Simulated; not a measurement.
**K₃SO₄F — electric field gradients**

The cell is a Materials Project structure (computed, not necessarily an observed phase).

Space group I4/mcm (No. 140); a = 7.3900, c = 11.0643 Å.

| site | Wyckoff | site symmetry | x | y | z |
| --- | --- | --- | --- | --- | --- |
| K1 | 8h | m.2m | 0.6930 | 0.1930 | 0.0000 |
| K2 | 4a | 422 | 0.0000 | 0.0000 | 0.7500 |
| S | 4b | -42m | 0.0000 | 0.5000 | 0.2500 |
| O | 16l | ..m | 0.6163 | 0.8837 | 0.1712 |
| F | 4c | 4/m.. | 0.0000 | 0.0000 | 0.5000 |

One atom of each set is listed; the run and its k-mesh use a cell of 18 atoms with edges of 7.61, 7.61, 7.61 Å.

Computed with an electronic-structure code: DFT, LDA, plane waves and PAW, scalar-relativistic, 420 eV cutoff, Γ-centred 5×5×5 k-points, Fermi–Dirac smearing 0.02 eV.

Conventions: |V_zz| ≥ |V_yy| ≥ |V_xx|, η = (V_xx − V_yy)/V_zz, C_Q = eQV_zz/h.

³⁹K: I = 3/2, Q = 60.30 mb; ³³S: I = 3/2, Q = -69.40 mb; ¹⁷O: I = 5/2, Q = -25.58 mb. Nuclear quadrupole moments: year-2017 set (Pyykkö).

| site | atoms | first shell | V_zz (10²¹ V/m²) | η | C_Q (MHz) |
| --- | --- | --- | --- | --- | --- |
| K1 | 4 | 2 F at 2.68 Å, 6 O at 2.75–3.02 Å | -1.84 | 0.41 | -2.69 |
| K2 | 2 | 2 F at 2.77 Å, 8 O at 3.09 Å | -1.31 | 0.00 | -1.91 |
| S | 2 | 4 O at 1.50 Å | -0.22 | 0.00 | 0.375 |
| O | 8 | 1 S at 1.50 Å; also 5 K at 2.75–3.09 Å | 12.79 | 0.06 | -7.91 |
| F | 2 | 6 K at 2.68–2.77 Å | 0.35 | 0.00 | – |

An axis of threefold or higher order runs through K2, S and F, so V_zz lies along it and η is zero. At O V_zz points along its bond to S (within 2°).

F has no stable isotope with a ground-state quadrupole moment in the table, so no C_Q is given.

At this cell the LDA pressure is -5 GPa, so with LDA the cell would shrink if it were relaxed. The largest force is 0.4 eV/Å, so the atoms aren't at the calculated equilibrium and relaxing them would move these values.

Hardware: 1 thread of AMD EPYC 9R45 96-Core Processor (Zen 5) (x86_64; 32 cores open to the job, memory cap 2.5 GiB, no GPU), a shared host with a load of 0.4 a core. Wall time 13 s, CPU time 13 s, peak memory 0.76 GiB.
